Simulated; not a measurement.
A 6-atom cell of Ba2PdO3 started from a crystallographic database at its r2SCAN geometry, run at 2 levels of theory. Calculated for a static, non-magnetic cell.

The r2SCAN input:
```yaml
crystal:
  lattice:
    - [-1.9242335808, 2.0507423648, 6.6541570342]
    - [1.9242335808, -2.0507423648, 6.6541570342]
    - [1.9242335808, 2.0507423648, -6.6541570342]
  atoms:
    - { symbol: Ba, position: [0.6454030834, 0.6454030834, 0.0] }
    - { symbol: Ba, position: [0.3545969166, 0.3545969166, 0.0] }
    - { symbol: Pd, position: [0.0, 0.0, 0.0] }
    - { symbol: O, position: [0.5, 0.0, 0.5] }
    - { symbol: O, position: [0.8453690459, 0.8453690459, 0.0] }
    - { symbol: O, position: [0.1546309541, 0.1546309541, 0.0] }
kpoints:
  mp_grid: { grid: [10, 10, 10] }
  band_path:
    path:
      - [0.0, 0.0, 0.0]
      - [0.5, 0.5, -0.5]
      - [0.2709059302, 0.7290940698, -0.2709059302]
      - [-0.2709059302, 0.2709059302, 0.2709059302]
      - [0.273745216, -0.273745216, 0.273745216]
      - [0.726254784, 0.273745216, -0.273745216]
      - [0.0, 0.5, 0.0]
      - [0.25, 0.25, 0.25]
      - [0.5, 0.0, 0.0]
      - [0.0, 0.0, 0.5]
    npoints: 1
hamiltonian:
  xc: r2scan
scf:
  occupations: { method: fermi_dirac, width: 0.02 }
  n_extra_bands: 5
output:
  forces: true
  stress: true
  eigenvalues: true
```

Main results, then, where recorded, the levels near the gap in eV from the Fermi energy (columns number the bands from 0), one row a point of the path (Γ, X, F₂, Σ₀, Y₀, U₀, R, W, S, T):
```
Crystal: 6 atoms, lattice volume = 105.032 Å³
Symmetry: 8 space group operations
Space group: Immm (ITA 71)
```
```
Basis set: ecut = 500 eV, 2669 PW (Γ), FFT grids on a1+a3, a2+a3, a3
k-points: 171 of 1000
SCF 1 converged in 9 iterations: F = -20625.792876 eV  dr2 = 3.83e-9
Free energy (F): -20625.792876 eV
Fermi energy:    10.719646 eV
--- Forces (eV/Å), atoms counted from 1 ---
  atom   1  Ba      0.00000      0.00000    -0.00130
  atom   2  Ba      0.00000      0.00000      0.00130
  atom   3  Pd      0.00000      0.00000      0.00000
  atom   4  O       0.00000      0.00000      0.00000
  atom   5  O       0.00000      0.00000      0.00174
  atom   6  O       0.00000      0.00000    -0.00174
--- Stress (GPa, compression-positive) ---
       -0.020293       0.000000       0.000000
        0.000000       0.000045       0.000000
        0.000000       0.000000       0.037825
  P = ⅓ Tr σ = 0.0059 GPa (0.059 kbar)
```
```tsv
band_24	band_25	band_26	band_27	band_28	band_29	band_30
-1.919	-1.694	-0.977	-0.775	0.289	2.830	2.972
-1.801	-1.707	-0.861	-0.674	0.135	2.547	4.095
-1.895	-1.784	-1.277	-1.118	0.462	3.710	4.982
-1.895	-1.784	-1.277	-1.118	0.462	3.710	4.982
-1.693	-0.946	-0.721	-0.513	2.693	4.604	5.054
-1.693	-0.946	-0.721	-0.513	2.693	4.604	5.054
-1.774	-1.711	-1.286	-1.154	0.479	3.650	5.142
-1.292	-0.861	-0.482	-0.161	1.671	2.862	3.889
-1.692	-0.958	-0.699	-0.470	2.821	4.781	4.834
-1.295	-0.817	-0.504	-0.157	1.586	2.850	4.371
```

r2SCAN gives an indirect gap of 0.29 eV, from T to X; the least direct gap is 0.81 eV at X.

**Question.** In the first input these blocks are replaced (the band path and keys that only write files left aside):
```yaml
kpoints:
  mp_grid: { grid: [6, 6, 6] }
hamiltonian:
  xc: hse06
```
What comes out?

**Answer.**
```
Basis set: ecut = 420 eV, 2063 PW (Γ), FFT grids on a1+a3, a2+a3, a3
k-points: 46 of 216
SCF 1 converged in 11 iterations: F = -20578.636171 eV  dr2 = 5.97e-10
Exchange kernel: α = 0.2500, screened, ω = 0.2079 Å⁻¹, Wigner–Seitz truncation, v(0) = 1046.8059 eV·Å³, q-mesh 6×6×6
SCF 2 stopped early in 7 iterations: F = -20590.236480 eV  dr2 = 1.12e-5
hybrid outer 1: dexx = +4.776e-2 eV, tail = 1.54e-4 eV
SCF 3 converged in 9 iterations: F = -20590.236382 eV  dr2 = 6.41e-10
hybrid outer 2: dexx = +4.185e-6 eV, tail = 1.10e-7 eV, Δε = 4.31e-3 eV, ΔF = 3.47e-3 eV/Å
SCF 4 converged in 2 iterations: F = -20590.236383 eV  dr2 = 2.42e-9
hybrid outer 3: dexx = +7.735e-9 eV, tail = 5.91e-9 eV, Δε = 2.86e-4 eV, ΔF = 8.03e-5 eV/Å
Free energy (F): -20590.236383 eV
Fermi energy:    10.489048 eV
--- Forces (eV/Å), atoms counted from 1 ---
  atom   1  Ba      0.00000      0.00000      0.02679
  atom   2  Ba      0.00000      0.00000    -0.02679
  atom   3  Pd      0.00000      0.00000      0.00000
  atom   4  O       0.00000      0.00000      0.00000
  atom   5  O       0.00000      0.00000      0.17508
  atom   6  O       0.00000      0.00000    -0.17508
--- Stress (GPa, compression-positive) ---
       -0.492636       0.000000       0.000000
        0.000000      -1.234762       0.000000
        0.000000       0.000000      -1.153639
  P = ⅓ Tr σ = -0.9603 GPa (-9.603 kbar)
```
```tsv
band_24	band_25	band_26	band_27	band_28	band_29	band_30
-2.432	-2.209	-1.599	-1.390	0.982	3.320	3.375
-2.336	-2.236	-1.503	-1.302	0.826	3.043	4.491
-2.411	-2.331	-2.016	-1.825	1.162	4.123	5.572
-2.411	-2.331	-2.016	-1.825	1.162	4.123	5.572
-2.279	-1.638	-1.497	-1.215	3.561	5.180	5.607
-2.279	-1.638	-1.497	-1.215	3.561	5.180	5.607
-2.401	-2.127	-2.025	-1.869	1.186	4.056	5.731
-1.859	-1.443	-1.151	-0.858	1.992	3.798	4.376
-2.281	-1.653	-1.470	-1.168	3.740	5.351	5.421
-1.866	-1.402	-1.181	-0.856	1.914	3.770	4.883
```
HSE06 gives an indirect gap of 1.68 eV, from T to X; the least direct gap is 2.13 eV at X. The mean pressure at these positions is -1.0 GPa, compression counted positive. The stress of a hybrid is loosely converged here.

Small level splittings and stresses of the hybrids carry the error of their coarser meshes.

Totals of different functionals can't be compared.

The runs are scalar-relativistic, without spin-orbit coupling.

Run times: 5 timed runs behind this (inputs of 6 atoms) needed 26 s to 2.8 min of wall time each (median 96 s), on 2 threads of AMD EPYC 7R13 (Zen 3), plus one NVIDIA H100 GPU for one of the runs. Among them: r2SCAN single point, 42 s on 2 threads; r2SCAN relaxation, 1.8 min on 2 threads; HSE06 single point, 2.8 min on one NVIDIA H100 GPU, with 2 threads. Each time covers all that its run computed. The hosts were shared with other jobs. The program was a development build.
